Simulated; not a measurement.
# Tungsten, bcc: B3LYP at the BLYP geometry

Aim: see what exact exchange does to the levels, and what it costs. Spin polarisation is left out. The geometry was relaxed under BLYP beforehand and is kept. Exact exchange is dear, so the k-mesh is coarse, and BLYP is run on the same mesh for comparison.

Computed with an electronic-structure code (DFT, plane waves (420 eV) with PBE-made PAW files, scalar-relativistic; functionals as named at each step, unless a step says otherwise).

**What is known from experiment.**

α-Tungsten is a body-centred cubic metal (Im-3m) whose partly filled 5d band binds it strongly, making it stiff and slow to expand on heating.

Synchrotron diffraction with Rietveld refinement gives a = 3.16047 ± 0.00006 Å for as-printed pure tungsten and 3.16162 ± 0.00004 Å for the tungsten matrix of an as-printed alloy with 0.5 ZrC, which has the larger microstrain [1]. Both lie 0.1–0.2 % below the usual room-temperature constant, far outside the fit errors. Thermal and zero-point expansion together make the room-temperature constant roughly 0.005 Å larger than a static one, so this offset matters in a comparison.

In a 20 nm film between HfO₂ layers on sapphire, the (110) spacing was 0.2252 nm at 1520 °C and 0.2239 nm after cooling to room temperature, with almost all the stress released [6]. Before that relaxation, the same kind of film expanded by 4 × 10⁻⁶ K⁻¹ up to 200 °C, which the source finds in good agreement with bulk tungsten [6]. Substrate curvature gives a mean of 5.1 × 10⁻⁶ K⁻¹ for a nanocrystalline film on silicon, in a study that finds expansion to depend on nanostructure [7]. The two coefficients also differ in direction, out of plane for the first and in plane for the second, and in temperature range.

Surface Brillouin spectroscopy on bulk polycrystalline tungsten, analysed as isotropic, gives E = 387 ± 17 GPa, G = 152.5 ± 4.5 GPa, K = 307 ± 16 GPa and a Poisson ratio of 0.288 ± 0.001, with K bounded above by the literature value [3]. An earlier static compression to 200 GPa, quoted in [2], also gives 307 GPa, with a pressure derivative of 4.53. Because of the bound, the match in K is weak confirmation. A sputtered layer squeezed between diamond micro-anvils reached a = 2.6659 ± 0.0015 Å, from which two equations of state give 423–516 GPa [2]. That point therefore cannot test an equation of state independently.

Hard X-ray photoemission at 5.93 keV on an argon-sputtered polycrystalline foil places the core levels, each to ± 0.05 eV, at 31.3 and 33.5 eV (4f₇/₂, 4f₅/₂), 36.9 and 47.6 eV (5p₃/₂, 5p₁/₂), 75.2 eV (5s), 243.4 and 255.9 eV (4d₅/₂, 4d₃/₂), 1806.3 and 1868.4 eV (3d₅/₂, 3d₃/₂), 2277.5 and 2571.3 eV (3p₃/₂, 3p₁/₂) and 2817.3 eV (3s) [4]. Soft X-ray positions differ by up to 0.3 eV, and the 3p and 3s lines are more than 10 eV wide [4]. An earlier Au Mα measurement, quoted in [4], put 3d₅/₂ at 1807.6 eV. These energies include relaxation around the core hole; semi-local Kohn–Sham eigenvalues lie shallower.

With the metal's L₃ edge set at 10206 eV, the 2p₃/₂ → 5d resonance of a metal disc peaks at 10208 eV, and an emission feature near −35 eV relative to the Fermi energy is assigned to the 4f orbitals alongside a calculated density of states [5]. The photoemission 4f energies are the sharper reference.

Sources

[1] "Alloying Effects on the Microstructure and Properties of Laser Additively Manufactured Tungsten Materials" (2023, arXiv:2311.02034)
[2] "Rapid Growth of Nanocrystalline Diamond on Single Crystal Diamond for Studies on Materials under Extreme Conditions" (2018, doi:10.1038/s41598-018-19915-9)
[3] "Amorphous, ultra-nano- and nano-crystalline tungsten-based coatings grown by Pulsed Laser Deposition: mechanical characterization by Surface Brillouin Spectroscopy" (2017, arXiv:1710.07581)
[4] "Lifetime effects and satellites in the photoelectron spectrum of tungsten metal" (2021, arXiv:2109.04761)
[5] "Comparative study of the around-Fermi electronic structure of 5d metals and metal-oxides by means of high-resolution X-ray emission and absorption spectroscopies" (2020, doi:10.1107/S1600577520003690)
[6] "Structural degradation of tungsten sandwiched in hafnia layers determined by in-situ XRD up to 1520 °C" (2021, doi:10.1038/s41598-021-82821-0)
[7] "Coefficient of thermal expansion of nanostructured tungsten based coatings assessed by thermally induced substrate curvature method" (2017, arXiv:1710.08183)

This is context; the session makes no direct comparison.

## Step 1: Starting point

The structure is cubic, space group Im-3m (No. 229). Conventional cell: a = 3.220 Å, b = 3.220 Å, c = 3.220 Å, α = 90.00°, β = 90.00°, γ = 90.00°. W (site symmetry m-3m) is surrounded by 8 W at 2.79 Å.

As a file:

```
W
1.0
    -1.61003    1.61003    1.61003
     1.61003   -1.61003    1.61003
     1.61003    1.61003   -1.61003
W
1
Direct
  0.00000 0.00000 0.00000
```

## Step 2: BLYP on the coarse mesh

The run with BLYP.

The input, input.yaml:

```yaml
crystal:
  lattice:
    - [-1.6100263886, 1.6100263886, 1.6100263886]
    - [1.6100263886, -1.6100263886, 1.6100263886]
    - [1.6100263886, 1.6100263886, -1.6100263886]
  atoms:
    - { symbol: W, position: [0.0, 0.0, 0.0] }
hamiltonian:
  xc: blyp
  pseudopotentials:
    kind: paw
    paw:
      W: "pseudopotentials/W.paw"
basis:
  ecutwfc: 420
  fft_grid_basis: typed
kpoints:
  mp_grid: { grid: [7, 7, 7], shift: [0, 0, 0] }
magnetization:
  spin_polarized: false
scf:
  occupations: { method: fermi_dirac, width: 0.1 }
```

Output, cut to the lines that bear on the results:

```text
Warning: RAYON_NUM_THREADS=4 ignored (pool sized by the plan → 4); use --threads N
[...]
Pseudopotentials: kind: paw
Pseudopotential: W, paw, valence charge 14, recommended cutoff 420 eV (normal), <dir>
Functional definition: BLYP
[...]
Crystal: 1 atoms, lattice volume = 16.694 Å³
Basis set: ecut = 420 eV, 321 PW (Γ), exchange–correlation on 40×40×40 points (8 copies of the dense FFT grid, shifted against one another)
Bands: 11, of which v1, the nominal top of the filled ones, is band 7 counted from 1 (6 counted from 0)
Symmetry: 48 space group operations
Space group: Im-3m (ITA 229), of the structure as read, at distance tolerance 2.6e-5 Å
k-points: 20 of 343
[...]
SCF iter   1: F=—  HF=-10408.881784 eV  |F-HF|=—  |Δ(HF+E_count)|=         —  Δρ=1.12e-2  dr2=2.23e-2  ethr=1.77e-3  ⟨swp⟩=5.0  Hψ=1160  notcnv=0
[...]
SCF iter   6: F=-10408.874298 eV  HF=-10408.874298 eV  |F-HF|=2.91e-11  |Δ(HF+E_count)|=   8.50e-9  Δρ=1.36e-6  dr2=1.27e-10  ethr=1.34e-10  ⟨swp⟩=1.0  Hψ=643  notcnv=0
[...]
SCF converged after 6 iterations
Free energy (F): -10408.874298 eV
[...]
E sigma→0 (E₀):  -10408.857804 eV
Entropy (-TS):   -0.032987 eV (-32.987 meV/atom)
Fermi energy:    21.887154 eV
[...]
```

It took 0.5 s on 4 threads of an Arm CPU, shared host; peak memory 0.29 GiB.

## Step 3: B3LYP, coarse mesh

The run with B3LYP.

input.yaml: that of step 2 with these lines changed.

```diff
@@ -8,3 +8,3 @@
 hamiltonian:
-  xc: blyp
+  xc: b3lyp
   pseudopotentials:
```

Output, cut to the lines that bear on the results:

```text
Warning: RAYON_NUM_THREADS=4 ignored (pool sized by the plan → 4); use --threads N
[...]
[... 2 set-up lines as earlier in the session ...]
Functional definition: B3LYP
[...]
Crystal: 1 atoms, lattice volume = 16.694 Å³
Basis set: ecut = 420 eV, 321 PW (Γ), exchange–correlation on 40×40×40 points (8 copies of the dense FFT grid, shifted against one another)
Bands: 11, of which v1, the nominal top of the filled ones, is band 7 counted from 1 (6 counted from 0)
[... 2 set-up lines as earlier in the session ...]
k-points: 20 of 343
[...]
SCF iter   1: F=—  HF=-10398.286832 eV  |F-HF|=—  |Δ(HF+E_count)|=         —  Δρ=9.09e-3  dr2=1.14e-2  ethr=1.77e-3  ⟨swp⟩=6.0  Hψ=844  notcnv=0
[...]
Frozen-core exchange: fock
[...]
SCF 2 stopped early in 4 iterations: F = -10397.106049 eV  dr2 = 1.73e-5
[...]
hybrid outer 2: dexx = +3.056e-6 eV, tail = 2.96e-8 eV, Δε = 1.91e-2 eV (about 7.55e-4 eV left of the loop's levels)
hybrid SCF converged: 2 outer / 7 inner (+6 warm-up), last move |dexx| = 3.06e-6 eV, tail = 2.96e-8 eV
Stability not checked: this state was not tested for a lower state beside it, because the functional holds exact exchange (a hybrid, or Hartree-Fock), whose exchange loop this test does not read (fock_operator; see scf.lower_state_search)
Free energy (F): -10397.106126 eV
Frozen-core exchange: fock
[...]
E sigma→0 (E₀):  -10397.099823 eV
Entropy (-TS):   -0.012607 eV (-12.607 meV/atom)
Fermi energy:    21.630872 eV
[...]
--- Band table (eV; the first three rows and the last of 20) ---
  k-point 0: bands = ["-56.2349", "-18.7166", "-18.7166", "-18.7166", "10.9840", "19.7587", "19.7587", "19.7587", "24.5770", "24.5770"]
[...]
  guard bands above this table: 1 of the run's 11 bands, where the rule asks 2: the bands that hold charge and the lowest empty level above them stay in the table. The solve was not asked for them (output.publish_guard_bands: true or output.eigenvalues: true publishes all)
```

It took 5.5 s on 4 threads of an Arm CPU, shared host; peak memory 0.74 GiB.

## Step 4: The functionals compared

```
functional               gap on the mesh  Fermi energy (eV)  SCF cycles  exchange loops  CPU time
      BLYP  none (levels filled in part)             21.887           6               -    0.79 s
     B3LYP  none (levels filled in part)             21.631          13               2      15 s
```

## Step 5: Results

| quantity | value |
| --- | --- |
| BLYP: gap | none (levels filled in part) |
| B3LYP: gap | none (levels filled in part) |
| B3LYP: SCF cycles, exchange loops | 13, 2 |
| B3LYP: CPU time over that of BLYP | 19 |

**Reading.** Neither BLYP nor B3LYP shows a clean gap on this mesh. B3LYP cost 19 times the CPU time of BLYP. B3LYP needed 2 outer loops of the exchange operator. The cell taken over is 5 % larger than the measured one (15.85 Å³/atom, COD). Absolute energies differ from functional to functional, by eV per atom at times, and say nothing by themselves.
